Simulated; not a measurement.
**YCuO2: reading a single point**

```yaml
crystal:
  lattice:
    - [3.54199, 0.00000, 0.00000]
    - [-3.54199, 6.13490, 0.00000]
    - [0.00000, 0.00000, 11.41361]
  atoms:
    - { symbol: Y, position: [0.00000, 0.00000, 0.00000] }
    - { symbol: Y, position: [0.00000, 0.50000, 0.00000] }
    - { symbol: Y, position: [0.00000, 0.00000, 0.50000] }
    - { symbol: Y, position: [0.00000, 0.50000, 0.50000] }
    - { symbol: O, position: [0.33330, 0.33335, 0.09050] }
    - { symbol: O, position: [0.33330, 0.83335, 0.09050] }
    - { symbol: O, position: [0.66660, 0.16665, 0.59050] }
    - { symbol: O, position: [0.66660, 0.66665, 0.59050] }
    - { symbol: O, position: [0.33330, 0.33335, 0.40950] }
    - { symbol: O, position: [0.33330, 0.83335, 0.40950] }
    - { symbol: O, position: [0.66670, 0.16670, 0.90950] }
    - { symbol: O, position: [0.66670, 0.66670, 0.90950] }
    - { symbol: Cu, position: [0.33330, 0.33335, 0.25000] }
    - { symbol: Cu, position: [0.33330, 0.83335, 0.25000] }
    - { symbol: Cu, position: [0.66660, 0.16665, 0.75000] }
    - { symbol: Cu, position: [0.66660, 0.66665, 0.75000] }
```

The numbers come from plane-wave PAW DFT: PBE, with U = 1.91 eV and J = 0.47 eV on Cu d (all-electron-ortho-atomic projectors), collinear spin, 420 eV, 6×3×2 Γ-centred k points, fermi-dirac occupations (width 0.0108 eV). Nothing was relaxed.

The state carries no moments; the state need not be the lowest.

Problem. Where is the largest force?

Solution. The largest is on O5 (and as large on other atoms): 0.23 eV/Å, components (0.00, 0.00, -0.23). It makes 180° with the line to a nearest neighbour, Cu13 at 1.82 Å, pointing away from it.

Problem. Metal or insulator? Give the gap.

Solution. The gap on the k mesh is 2.89 eV; the mesh may miss the band edges, so the true gap of this level can be smaller.

Problem. What do density and ELF say about some of the short contacts?

Solution. O–Cu at 1.82 Å: least valence density 0.87 e/Å³ and ELF 0.25 there. Y–O at 2.29 Å: least valence density 0.41 e/Å³ and ELF 0.16 there. These are pseudo-fields; inside the PAW spheres they differ from the all-electron ones.

Problem. Which element gives electrons and which takes them?

Solution. Bader charges in e: Y +2.17, Cu +0.50, O -1.34. In the mean Y gives up most and O takes most.

Problem. Is the cell too large or too small?

Solution. The pressure is 1.2 GPa (compression positive), so with the atoms held at these fractions the cell would first expand. The principal stresses 0.6, 0.6, 2.3 GPa differ, so its shape would change too.

Origin: a database entry at a rescaled volume. Caveats: the input typed no starting moments; an odd or shifted mesh can miss the band edges, so this level's true gap may be smaller.

The run behind this (16 atoms in its input) needed 71 s of wall time on 2 threads (processor not recorded). The program was a development build.
